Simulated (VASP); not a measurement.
Write the native input for VASP 6.6.1 that does the following.

```
Task                   : single point
Functional             : LDA
Potentials or basis    : VASP PAW LDA potentials, release 64 (Ta_pv, N)
Cutoff                 : 520 eV
k mesh                 : 7 × 7 × 4
Occupations            : gaussian, width 0.05 eV
Spin                   : collinear spin, zero start
Starting moments       : [0.0, 0.0, 0.0, 0.0] μB
Hubbard terms          : Ta d U = 1.0 eV
Dipole correction      : no
Further INCAR settings : ALGO = Normal; EDIFF = 1e-06; NBANDS = 28
```

The structure of TaN lies in POSCAR:

```
TaN
1.0
    3.0480018400      0.0000000000      0.0000000000
   -1.5240009200      2.6396470300      0.0000000000
    0.0000000000      0.0000000000      4.9179997800
Ta N
2 2
Direct
    0.0000000000      0.0000000000      0.0000000000
    0.0000000000      0.0000000000      0.5000000000
    0.3333333333      0.6666666667      0.2500000000
    0.6666666667      0.3333333333      0.7500000000
```

These files were run (other wordings do the same):

INCAR

```
PREC     = Accurate       # precision mode
ENCUT    = 520            # plane-wave cutoff, eV
EDIFF    = 1E-6           # SCF threshold, eV
ISMEAR   = 0              # smearing method
SIGMA    = 0.05           # smearing width, eV
LREAL    = False          # projectors in reciprocal space
LASPH    = True           # aspherical terms in the spheres
NELM     = 150            # most SCF steps
ALGO     = Normal         # electronic algorithm
ISIF     = 2              # what is computed and relaxed
LWAVE    = False          # write WAVECAR
LCHARG   = False          # write CHGCAR
ISPIN    = 2              # spin polarisation
MAGMOM   = 0 0 0 0        # initial moments
LORBIT   = 11             # projections on sites
LMAXMIX  = 4              # l up to which the mixer works
LDAU     = True           # DFT+U
LDAUTYPE = 2            
LDAUL    = 2 -1           # shell
LDAUU    = 1 0            # U, eV
LDAUJ    = 0 0          
LDAUPRINT= 1            
NBANDS   = 28             # bands
```

KPOINTS

```
regular mesh
0
Gamma
  7 7 4
```

Potentials or basis: VASP PAW LDA potentials, release 64 (Ta_pv, N).

Command:

```sh
$ cat potpaw_LDA.64/Ta_pv/POTCAR potpaw_LDA.64/N/POTCAR > POTCAR
$ mpirun -np 1 vasp_std > vasp.out
```

Results of the run:

- Pressure: 47.0 GPa
- Band gap on the k mesh: none (metal or under the smearing width)
- Net moment: 0.00 μB per cell
- Valence electrons inside the program's atomic spheres: Ta 9.35; N 3.79

Caveat: the pressure on the cell as given is tens of GPa.

Wall time 18 s on 1 thread of Intel(R) Xeon(R) 6975P-C (Granite Rapids), on a shared host, peak memory 0.17 GiB.
